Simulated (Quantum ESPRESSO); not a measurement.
# AlRh under changes of volume

One of the cells (13.196 Å³/atom); the others are scaled copies at fixed shape and fractional positions:

```xyz
2
Lattice="2.9773 0.0000 0.0000 0.0000 2.9773 0.0000 0.0000 0.0000 2.9773" Properties=species:S:1:pos:R:3 pbc="T T T"
Rh    1.4887    1.4887    1.4887
Al    0.0000    0.0000    0.0000
```

The cell comes from a database or a generator and needn't be the stable form of this composition.

```yaml
Program: Quantum ESPRESSO 7.5
Functional: PBEsol
Potentials_or_basis: GBRV 1.5 PBEsol
Cutoff: 612 eV
Density_cutoff: 4898 eV
k_mesh: 9 × 9 × 9
Occupations: fermi-dirac, width 0.05 eV
Spin: no spin polarisation
```

```csv
volume (Å³/atom),energy over the lowest point (meV/atom),pressure (GPa)
12.404,29.24,13.7
12.668,11.21,8.2
12.932,1.77,3.3
13.196,0.00,-1.1
13.460,5.10,-5.0
13.724,?,?
13.988,33.10,-11.7
```

What does the run at 13.724 Å³/atom give?

Energy over the lowest point 16.35 meV/atom; pressure -8.6 GPa.

Worked out: A Birch-Murnaghan fit of order 3 (a polynomial in V^(-2/3)) to the other rows has its minimum at 13.13 Å³/atom with B0 = V·E''(V) = 213 GPa and B' = 4.5. It gives 16.35 meV/atom at 13.724 Å³/atom, against the run's 16.35, and -dE/dV = -8.6 GPa, against -8.6.

Energies are extrapolated to zero smearing.

Cost: 7 timed runs behind this (PBEsol single point; inputs of 2 atoms) needed 5.5 to 6.3 s of wall time each (median 5.8 s), on 2 MPI ranks of Intel Xeon Platinum 8488C (Sapphire Rapids). Launch command: `OMP_NUM_THREADS=1 mpirun -n 2 pw.x -nk 2 -in pw.in > pw.out`. The hosts were shared with other jobs, which can slow a run.
